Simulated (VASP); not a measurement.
Crystal: YNiC2.

```
Y Ni C
1.0
     3.61052    0.00000    0.00000
     0.00000    2.24280    2.99123
     0.00000   -2.24280    2.99123
Y Ni C
1 1 2
Direct
  0.00000 0.00314 0.00314
  0.50000 0.61343 0.61343
  0.50000 0.15059 0.45584
  0.50000 0.45584 0.15059
```

The cell is a database's computed one.

Program: VASP 6.6.1. Alike in all runs: potentials or basis VASP PAW PBE potentials, release 64 (Y_sv, Ni, C); cell as given; cutoff (eV) 520. Hardware: 1 thread of Intel(R) Xeon(R) 6975P-C (Granite Rapids), with other jobs on the host.

Q: Order these runs on this cell by their wall time, lowest first.
A. task band structure; level SCAN; spin collinear, ferromagnetic start; k mesh 7 × 8 × 8; smearing fermi-dirac 0.05 eV
B. task single point; level PBE; spin collinear, ferromagnetic start; k mesh 7 × 8 × 8; smearing gaussian 0.012 eV
C. task band structure; level r2SCAN; spin collinear, ferromagnetic start, SOC; k mesh 5 × 6 × 6; smearing fermi-dirac 0.05 eV

A: B (120 s), A (540 s), C (1800 s).
